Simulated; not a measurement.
**BAs (F-43m), random displacements**

These are results of DFT LDA, scalar-relativistic, plane waves, PAW, not measurements. Cutoff 420 eV, Γ-centred 6×6×6 k-points, Gaussian smearing of 0.05 eV. No spin polarisation. Energies are free energies at this smearing, counted from the undisturbed cell; pressure is positive in compression.

Zero of the scan (as given, not relaxed at this level):

```
CELL_PARAMETERS angstrom
4.77700 0.00000 0.00000
0.00000 -4.77700 0.00000
0.00000 0.00000 -4.77700
ATOMIC_POSITIONS crystal
B 0.00000 0.50000 0.50000
B 0.50000 0.00000 0.50000
B 0.50000 0.50000 0.00000
B 0.00000 0.00000 0.00000
As 0.75000 0.75000 0.75000
As 0.25000 0.25000 0.75000
As 0.25000 0.75000 0.25000
As 0.75000 0.25000 0.25000
```

The atoms are displaced (Å, in the unstrained cell):

```csv
atom,ux,uy,uz
B1,0.017,0.006,-0.001
B2,0.009,-0.005,0.011
B3,0.000,0.049,0.000
B4,-0.005,0.020,0.022
As5,-0.022,-0.061,-0.093
As6,-0.003,0.008,-0.013
As7,0.008,0.019,0.025
As8,-0.003,-0.034,0.049
```

Strain (Voigt, engineering shear): (0.0188, -0.0080, -0.0053, 0.0118, -0.0229, -0.0003).

Problem. What are the energy change, the stress and the forces?

Solution. ΔE = 37.9 meV/atom; stress (xx, yy, zz, yz, xz, xy; compression positive) (-7.48, -2.14, -2.75, -2.15, 2.21, -0.52) GPa; gap on the mesh 0.60 eV.
```csv
atom,Fx (eV/Å),Fy,Fz
B1,-0.59,-0.40,-0.31
B2,-0.10,0.01,-0.03
B3,-0.35,-0.74,0.15
B4,0.31,-0.46,-0.78
As5,0.13,1.18,2.03
As6,0.06,-0.01,0.81
As7,-0.02,-0.23,-0.63
As8,0.55,0.65,-1.24
```

Cost: 1 run of about 0.49 core-minutes, on Intel Xeon Platinum 8488C (Sapphire Rapids) (shared hosts).